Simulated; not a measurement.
Convergence of HgS

```
Hg S
1.0
     0.00000    2.92900    2.92900
     2.92900    0.00000    2.92900
     2.92900    2.92900    0.00000
Hg S
1 1
Direct
  0.00000 0.00000 0.00000
  0.75000 0.75000 0.75000
```

Atom numbers follow the list: Hg1, S2.

The cell is COD entry 1011368, as deposited and not checked against the literature; nothing was relaxed.

Spin–orbit coupling is left out, though it moves levels of the heavy atoms by tenths of an eV or more.

The calculation used DFT, PBE, all-electron LAPW, scalar-relativistic.

Numerical set-up: a Γ-centred 8×8×8 k mesh, Fermi–Dirac smearing of 0.02 eV, basis error target 1 meV/atom, no spin polarisation. One setting is then changed at a time.

```
LAPW cutoff (eV)  free energy less the base's (meV/atom)  P (GPa)
      248 (base)                                     0.0     4.05
             180                                     4.5     4.06
             220                                     0.7     4.05
             320                                    -0.3     4.04
             400                                    -0.3     4.04
```

Cost: 5 timed runs behind this (inputs of 2 atoms) took 9.8 to 29 s of wall time each (median 12 s), on one thread of AMD EPYC 7R43 (Zen 3), where recorded. Some hosts were shared, and the program was a development build.
